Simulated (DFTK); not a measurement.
# HgS (F-43m) in DFTK: notebook

Runs on HgS. Level: PBE. Tasks: band structure.

Everything below comes from runs of DFTK 0.8.2. Logs are shortened: lines on timing, memory, paths and dates and some standing lists are left out, and cuts for length are marked.

### Step 1. The undisturbed crystal

It takes space group F-43m (No. 216, cubic). The conventional cell has a = 5.852 Å, b = 5.852 Å, c = 5.852 Å, α = 90.00°, β = 90.00°, γ = 90.00°. Around Hg (site symmetry -43m) lie 4 S at 2.53 Å. Around S (site symmetry -43m) lie 4 Hg at 2.53 Å.

Measurements of this composition are mostly on another form, of space group No. 152.

### Step 2. Band structure, PBE, 24.05 Å³/atom (strain = -0.04)

The input, run.jl:

```julia
using DFTK
using PseudoPotentialData
using Unitful, UnitfulAtomic
using LinearAlgebra, Printf
include("save.jl")
disable_threading()

# lattice vectors are the columns
lattice = austrip(1u"Å") * [           0.0        2.92585        2.92585;
                  2.92585            0.0        2.92585;
                 2.808816       2.808816            0.0]
symbols   = [:Hg, :S]
positions = [[0.0, 0.0, 0.0],
             [0.75, 0.75, 0.75]]
pseudopotentials = PseudoFamily("dojo.nc.sr.pbe.v0_4_1.standard.upf")
elements = Dict(s => ElementPsp(s, pseudopotentials) for s in unique(symbols))
atoms    = [elements[s] for s in symbols]

build_model(lattice, positions; symmetries=true) =
    model_DFT(lattice, atoms, positions;
              functionals=PBE(),
              temperature=austrip(0.05u"eV"),
              smearing=Smearing.FermiDirac(),
              symmetries)
Ecut  = 39.0  # hartree
kgrid = [6, 6, 6]
tol   = 1e-6
to_GPa = ustrip(uconvert(u"GPa", 1u"hartree/bohr^3"))

model = build_model(lattice, positions)
basis = PlaneWaveBasis(model; Ecut, kgrid)
display(basis)
scfres = self_consistent_field(basis;
                               tol,
                               nbandsalg=AdaptiveBands(model; n_bands_converge=18))
display(scfres.energies)
@printf "Fermi level: %.6f eV\n" ustrip(auconvert(u"eV", something(scfres.εF, NaN)))
forces = compute_forces_cart(scfres)
println("Forces (eV/Å)")
for (s, f) in zip(symbols, forces)
    @printf "%-3s %12.6f %12.6f %12.6f\n" s ustrip.(auconvert.(u"eV/Å", f))...
end
stress = compute_stresses_cart(scfres)
println("Stress (GPa)")
display(round.(stress * to_GPa; digits=4))
println("Levels at the first k-point (eV): ", round.(ustrip.(auconvert.(u"eV", scfres.eigenvalues[1][1:scfres.n_bands_converge])); digits=4))
save_scf!(scfres; forces, stress)

points = Dict("G" => [0.0, 0.0, 0.0], "N" => [0.0, 0.0, 0.5], "P" => [-0.25, 0.25, 0.5], "S" => [0.3856336806, 0.3856336806, 0.7712673611], "S1" => [-0.3856336806, -0.3856336806, 0.2287326389], "X" => [0.0, 0.5, 0.5], "Y" => [0.2712673611, 0.5, 0.7712673611], "Y1" => [-0.5, -0.2712673611, 0.2287326389], "Z" => [-0.5, -0.5, 0.0])
segments = [("G", "X", 6), ("X", "Y", 3), ("Y", "S", 3), ("S", "G", 7), ("G", "Z", 6), ("Z", "S1", 3), ("S1", "N", 4), ("N", "P", 4), ("P", "Y1", 5), ("Y1", "Z", 3), ("X", "P", 3)]
kcoords = vcat([[points[a] + t * (points[b] - points[a]) for t in range(0, 1, n)] for (a, b, n) in segments]...)
bands = compute_bands(scfres, ExplicitKpoints(kcoords); n_bands=20, tol=1e-5)
for (k, ε) in zip(bands.basis.kpoints, bands.eigenvalues)
    @printf "%d %8.4f %8.4f %8.4f " k.spin k.coordinate...
    println(join([@sprintf("%9.4f", e) for e in ustrip.(auconvert.(u"eV", ε .- scfres.εF))]))
end
results["band_energies"] = rows(bands.eigenvalues); results["band_kpoints"] = rows(kcoords)
```

Potentials or basis: dojo.nc.sr.pbe.v0_4_1.standard.upf (PBE).

On the command line:

```console
$ julia --threads=1 run.jl  # save.jl only writes the numbers to a file and isn't shown; printed stress counts tension as positive; times include loading and compiling
```

What it wrote:

```text
PlaneWaveBasis discretization:

    Ecut                 : 39.0 Ha
    fft_size             : (45, 45, 45), 91125 total points
    kgrid                : MonkhorstPack([6, 6, 6])
    num.   red. kpoints  : 216
    num. irred. kpoints  : 41

    Discretized Model(gga_x_pbe+gga_c_pbe, 3D):
        lattice (in Bohr)    : [0         , 5.52906   , 5.52906   ]
                               [5.52906   , 0         , 5.52906   ]
                               [5.30789   , 5.30789   , 0         ]
        unit cell volume     : 324.53 Bohr³

        atoms                : HgS
        pseudopot. family    : PseudoFamily("dojo.nc.sr.pbe.v0_4_1.standard.upf")

        num. electrons       : 26
        spin polarization    : none
        temperature          : 0.0018375 Ha
        smearing             : DFTK.Smearing.FermiDirac()

        terms                : Kinetic()
                               AtomicLocal()
                               AtomicNonlocal()
                               Ewald(nothing)
                               PspCorrection()
                               Hartree()
                               Xc(gga_x_pbe, gga_c_pbe)
                               Entropy()
n     Energy            log10(ΔE)   log10(Δρ)   Diag   Δtime
---   ---------------   ---------   ---------   ----   ------
  1   -177.6311173850                   -0.95    5.7    10.8s
  2   -177.6563039626       -1.60       -1.33    1.5    5.24s
  3   -177.6629663782       -2.18       -1.86    3.1    6.96s
  4   -177.6630188431       -4.28       -2.19    1.1    5.41s
  5   -177.6630384769       -4.71       -2.87    2.0    5.76s
  6   -177.6630398162       -5.87       -3.44    1.9    4.95s
  7   -177.6630399412       -6.90       -3.92    2.6    7.02s
  8   -177.6630399505       -8.03       -4.32    2.1    5.35s
  9   -177.6630399545       -8.39       -4.99    2.0    5.92s
 10   -177.6630399547       -9.78       -5.91    2.3    6.61s
 11   -177.6630399547      -11.80       -6.08    3.6    6.37s
Energy breakdown (in Ha):
    Kinetic             51.6195955
    AtomicLocal         -160.8846261
    AtomicNonlocal      7.6367393
    Ewald               -100.4603818
    PspCorrection       3.1640173
    Hartree             52.0721359
    Xc                  -30.8104907
    Entropy             -0.0000294

    total               -177.663039954715
Fermi level: 5.762403 eV
Forces (eV/Å)
Hg     -0.000000    -0.000000     0.000000
S      -0.000000    -0.000000     0.000000
Stress (GPa)
3×3 StaticArraysCore.SMatrix{3, 3, Float64, 9} with indices SOneTo(3)×SOneTo(3):
 -7.2027   0.0      0.0
  0.0     -7.2027   0.0
  0.0      0.0     -7.4591
Levels at the first k-point (eV): [-108.8714, -57.2176, -57.216, -57.216, -7.8855, -1.6508, -1.6508, -1.6224, -0.673, -0.6184, 5.3151, 5.6741, 5.6741, 5.7977, 11.6528, 11.6528, 11.6838, 15.8113]
1   0.0000   0.0000   0.0000 -114.6338 -62.9800 -62.9784 -62.9784 -13.6479  -7.4133  -7.4133  -7.3848  -6.4354  -6.3809  -0.4473  -0.0883  -0.0883   0.0353   5.8904   5.8904   5.9214  10.0489  11.2175  11.6212
1   0.0000   0.1000   0.1000 -114.6338 -62.9801 -62.9785 -62.9785 -13.5768  -7.4239  -7.3671  -7.3300  -6.4515  -6.3736  -1.3519  -0.3742  -0.2352   0.8654   5.3181   6.1588   6.2918  10.1111  10.9640  11.5125
1   0.0000   0.2000   0.2000 -114.6338 -62.9802 -62.9788 -62.9785 -13.3863  -7.4291  -7.2344  -7.1761  -6.4976  -6.3374  -2.4084  -1.0452  -0.8850   1.9683   4.3980   6.9090   7.2057   8.7617  11.3388  13.0813
1   0.0000   0.3000   0.3000 -114.6338 -62.9804 -62.9791 -62.9787 -13.1418  -7.3863  -7.0425  -6.9571  -6.4950  -6.2863  -3.5002  -1.7865  -1.6253   2.8503   3.7433   7.9891   8.1070   8.4369  11.2570  14.6131
1   0.0000   0.4000   0.4000 -114.6338 -62.9805 -62.9794 -62.9787 -12.9372  -7.3223  -6.8563  -6.7458  -6.3016  -6.2344  -4.5442  -2.3551  -2.2097   3.2694   3.4361   8.1953   9.2726   9.7948  11.1708  13.6271
1   0.0000   0.5000   0.5000 -114.6338 -62.9806 -62.9795 -62.9788 -12.8577  -7.2997  -6.7750  -6.6538  -6.2337  -5.9784  -5.1638  -2.5705  -2.4363   3.3436   3.3665   8.4141  10.2145  10.5657  11.1308  12.7045
[... 39 lines left out ...]
1  -0.1250   0.3750   0.5000 -114.6338 -62.9806 -62.9794 -62.9789 -12.8589  -7.1947  -6.7489  -6.7261  -6.2843  -5.7674  -5.3534  -2.8572  -2.4476   3.6558   4.0960   8.1515   8.7762  10.4421  11.8674  12.6074
1  -0.2500   0.2500   0.5000 -114.6338 -62.9806 -62.9792 -62.9791 -12.8600  -7.0879  -6.8172  -6.5145  -6.4912  -5.5617  -5.5475  -3.1466  -2.4579   3.9930   5.3044   7.0713   7.8776  10.7181  12.3172  12.5603
```

It took 3 min on 1 thread of Intel Xeon 6975P-C (Granite Rapids), shared host; peak memory 2 GiB.

Results:

* Free energy: -4834.4576 eV
* Pressure: 7.3 GPa
* Band gap on the k mesh: 0.12 eV, direct
* Band gap along the path: 0.12 eV, direct

Caveat: spin-orbit coupling is left out, which moves the levels of the heavy elements.

### Step 3. Band structure, PBE, 24.55 Å³/atom (strain = -0.02)

Changes to run.jl since step 2:

```diff
@@ -10,3 +10,3 @@
                   2.92585            0.0        2.92585;
-                 2.808816       2.808816            0.0]
+                 2.867333       2.867333            0.0]
 symbols   = [:Hg, :S]
@@ -48,4 +48,4 @@
 
-points = Dict("G" => [0.0, 0.0, 0.0], "N" => [0.0, 0.0, 0.5], "P" => [-0.25, 0.25, 0.5], "S" => [0.3856336806, 0.3856336806, 0.7712673611], "S1" => [-0.3856336806, -0.3856336806, 0.2287326389], "X" => [0.0, 0.5, 0.5], "Y" => [0.2712673611, 0.5, 0.7712673611], "Y1" => [-0.5, -0.2712673611, 0.2287326389], "Z" => [-0.5, -0.5, 0.0])
-segments = [("G", "X", 6), ("X", "Y", 3), ("Y", "S", 3), ("S", "G", 7), ("G", "Z", 6), ("Z", "S1", 3), ("S1", "N", 4), ("N", "P", 4), ("P", "Y1", 5), ("Y1", "Z", 3), ("X", "P", 3)]
+points = Dict("G" => [0.0, 0.0, 0.0], "N" => [0.0, 0.0, 0.5], "P" => [-0.25, 0.25, 0.5], "S" => [0.3801541025, 0.3801541025, 0.7603082049], "S1" => [-0.3801541025, -0.3801541025, 0.2396917951], "X" => [0.0, 0.5, 0.5], "Y" => [0.2603082049, 0.5, 0.7603082049], "Y1" => [-0.5, -0.2603082049, 0.2396917951], "Z" => [-0.5, -0.5, 0.0])
+segments = [("G", "X", 6), ("X", "Y", 3), ("Y", "S", 3), ("S", "G", 7), ("G", "Z", 6), ("Z", "S1", 3), ("S1", "N", 4), ("N", "P", 4), ("P", "Y1", 4), ("Y1", "Z", 3), ("X", "P", 3)]
 kcoords = vcat([[points[a] + t * (points[b] - points[a]) for t in range(0, 1, n)] for (a, b, n) in segments]...)
```

Potentials or basis: dojo.nc.sr.pbe.v0_4_1.standard.upf (PBE).

On the command line:

```console
$ julia --threads=1 run.jl  # save.jl only writes the numbers to a file and isn't shown; printed stress counts tension as positive; times include loading and compiling
```

It took 2.8 min on 1 thread of Intel Xeon 6975P-C (Granite Rapids), shared host; peak memory 2.1 GiB.

The run converged. Its results:

| Quantity | Value |
| --- | --- |
| Free energy | -4834.4990 eV |
| Pressure | 5.7 GPa |
| Band gap on the k mesh | 0.06 eV, direct |
| Band gap along the path | 0.06 eV, direct |

Caveat: spin-orbit coupling is left out, which moves the levels of the heavy elements.

### Step 4. The reference run

An earlier run on the cell as given: functional PBEsol; potentials or basis dojo.nc.sr.pbesol.v0_4_1.standard.upf (PBEsol); cutoff 1061 eV; k mesh 8 × 8 × 8; occupations fermi-dirac, width 0.05 eV; no spin polarisation.

* Pressure: 0.7 GPa
* Band gap on the k mesh: none (metal or under the smearing width)
